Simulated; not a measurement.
# How far is PAW off for MnRh?

```xyz
2
Lattice="2.7789 0.0000 0.0000 0.0000 2.7789 0.0000 0.0000 0.0000 3.5600" Properties=species:S:1:pos:R:3 pbc="T T T"
Mn    0.0000    0.0000    0.0000
Rh    1.3895    1.3895    1.7800
```

Atoms are numbered in the order listed.

The geometry is COD entry 1538826, unchecked; take it as a test cell.

Other magnetic orders may lie lower; this is the state that the run reached.

All numbers are computed: DFT, PBE, PAW with the program's default frozen-core files, scalar-relativistic; DFT, PBE, all-electron PAW with datasets made for the crystal, scalar-relativistic; DFT, PBE, all-electron LAPW, scalar-relativistic.

For PAW: a Γ-centred 13×13×10 k mesh, Fermi–Dirac smearing of 0.03 eV, cutoff 420 eV, spin-polarised from start moments Mn1 4 μB. The crystal-made all-electron datasets (AE datasets) take a cutoff of 280 eV at this cell. LAPW targets a basis error of 0.5 meV/atom. The runs share mesh, smearing and spin set-up. Plane-wave (PAW) pressures include the program's estimate of the Pulay term.

Stress and pressure are positive in compression.

No spin–orbit coupling: at heavy atoms the gradients can be off by tens of per cent for that reason.

In a metal, gradients converge slowly with the k mesh: the values move by tens of per cent from one mesh to another, at times in sign, so only the comparison on one mesh counts.

Levels count from the Fermi level.

```tsv
quantity	PAW	AE datasets	LAPW
pressure (GPa)	?	0.37	0.37
stress xx (GPa)	?	2.90	2.90
stress zz (GPa)	-4.65	-4.69	-4.69
moment of the cell (μB)	3.396	3.390	3.390
highest filled spin-up level at Z (eV)	-0.277	-0.277	-0.277
highest filled spin-up level at M (eV)	?	-0.554	-0.554
lowest empty spin-up level at M (eV)	0.138	0.136	0.136
field gradient Vzz at Rh2 (10²¹ V/m²)	3.33	3.34	–
```

Problem. Give the missing entry: row "highest filled spin-up level at M (eV)", column "PAW".

Solution. -0.547.

Problem. What belongs in the row "pressure (GPa)", column "PAW"?

Solution. 0.43.

Problem. Fill in "PAW" for the row "stress xx (GPa)".

Solution. 2.97.

Time and hardware: 3 timed runs behind this (inputs of 2 atoms) took 23 s to 1.9 min of wall time each, on one thread of Intel Xeon Platinum 8559C (Emerald Rapids). Launch command: `dft run input.yaml --threads 1 --pin off --max-ram 3072MiB --backend cpu --events-out ev --progress --plain --runs-dir out`. The hosts were shared with other jobs. The program was a development build.
